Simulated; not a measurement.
Pd: the effect of target pressure

The system is Pd.

```
Pd
1.0
    -1.57228    1.57228    1.57228
     1.57228   -1.57228    1.57228
     1.57228    1.57228   -1.57228
Pd
1
Direct
  0.00000 0.00000 0.00000
```

This isn't the form of Pd at room conditions, which is fcc.

Alike in all runs:

- Program: an electronic-structure code
- Task: relaxation of cell and atoms
- Functional: PBEsol
- Potentials or basis: all-electron LAPW, scalar-relativistic
- Basis error allowed: 0.001 eV/atom
- k mesh: 12 × 12 × 12
- Occupations: fermi-dirac, width 0.05 eV
- Spin: no spin polarisation

Each run relaxes the cell or the atoms first.

Question: One run gave: relaxed volume 13.11 Å³/atom. Which target pressure did it use?
A. 0 GPa
B. 20 GPa
C. 30 GPa
D. 10 GPa
E. 5 GPa

Answer: C.

```tsv
target pressure	relaxed volume (Å³/atom)
0 GPa	14.66
5 GPa	14.32
10 GPa	14.02
20 GPa	13.52
30 GPa	13.11
```

Caveats: the volume moved by over 15 % (some runs).

Run times: 5 timed runs behind this (PBEsol cell relaxation) took 28 to 34 s of wall time each (median 32 s), on one thread of Intel Xeon Platinum 8375C (Ice Lake). The hosts were shared, so the times are rough. The program was a development build.
